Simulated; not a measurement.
# LDA, PBE, PBEsol and r²SCAN on ScAl

```yaml
crystal:
  lattice:
    - [3.37035, 0.00000, 0.00000]
    - [0.00000, 3.37035, 0.00000]
    - [0.00000, 0.00000, 3.37035]
  atoms:
    - { symbol: Sc, position: [0.50000, 0.50000, 0.50000] }
    - { symbol: Al, position: [0.00000, 0.00000, 0.00000] }
```

Atom numbers follow the list: Sc1, Al2.

The conventional cell has a = 3.370 Å, b = 3.370 Å, c = 3.370 Å, α = 90.00°, β = 90.00°, γ = 90.00°. Sc (atom 1) is surrounded by 8 Al at 2.92 Å. Al (atom 2) is surrounded by 8 Sc at 2.92 Å.

Structure from Materials Project entry mp-331 (possibly hypothetical), not relaxed further.

One fixed cell is solved with several functionals by LAPW (all electrons), scalar-relativistically. A positive pressure means that the functional wants a larger cell.

Sampling and basis: a Γ-centred 10×10×10 k mesh, Fermi–Dirac smearing of 0.05 eV, basis error target 0.25 meV/atom, no spin polarisation.

```json
{"setting": "LDA", "P (GPa)": "-4.40", "lowest level at Γ above −25 eV, from the valence-band top or, without a gap, the Fermi level (eV)": "-8.42"}
{"setting": "PBEsol", "P (GPa)": "-1.81", "lowest level at Γ above −25 eV, from the valence-band top or, without a gap, the Fermi level (eV)": "-8.47"}
{"setting": "r²SCAN", "P (GPa)": "-0.01", "lowest level at Γ above −25 eV, from the valence-band top or, without a gap, the Fermi level (eV)": "-9.07"}
{"setting": "PBE", "P (GPa)": "0.56", "lowest level at Γ above −25 eV, from the valence-band top or, without a gap, the Fermi level (eV)": "-8.49"}
```

Cost: 4 timed runs behind this (inputs of 2 atoms) needed 7.5 to 11 s of wall time each, on one thread (processor not recorded). The program was a development build.
